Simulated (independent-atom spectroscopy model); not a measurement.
Photoelectron survey of Ti₃Hg

Material: Ti₃Hg, density 7.911 g/cm³ (from a cell in the Crystallography Open Database). Simulated survey. Each area is atoms × Dirac-Hartree-Slater cross section × dipole angular factor (unpolarised light) × TPP-2M mean free path, with flat transmission and tabulated elemental binding energies, so there are no chemical shifts. The TPP-2M gap parameter is set to 0, which shortens the paths if the solid is an insulator. Listed are full shells bound by more than 14 eV, with kinetic energy above 150 eV and area above 1 % of the strongest (a doublet is listed only if both partners pass the cuts on binding and kinetic energy, and then whole if its stronger partner passes 1 %); Auger lines and the 2s levels of N, O and F are left out, and shallow levels are bands in real solids.

Input settings:

```yaml
task: "xps"
elements: ["Ti", "Hg"]
counts: [3, 1]
density: 7.911   # g/cm^3
photon_energy: 1486.7   # eV
source_analyser_angle: 54.7   # deg
valence_electrons: 24
tpp_gap_parameter: 0.0   # eV
```

Conditions: photon energy 1486.7 eV, 54.7° between source and analyser.

```csv
binding energy (eV),assignment,relative intensity
32.6,Ti 3p,20.5
58.7,Ti 3s,11.8
64.5,Hg 5p3/2,9.8
83.1,Hg 5p1/2,4.0
99.9,Hg 4f7/2,85.9
104.0,Hg 4f5/2,67.4
127.0,Hg 5s,4.0
358.8,Hg 4d5/2,85.5
378.2,Hg 4d3/2,57.7
453.8,Ti 2p3/2,100.0
460.2,Ti 2p1/2,51.4
560.9,Ti 2s,59.3
576.6,Hg 4p3/2,36.6
680.2,Hg 4p1/2,11.8
802.2,Hg 4s,9.6
```
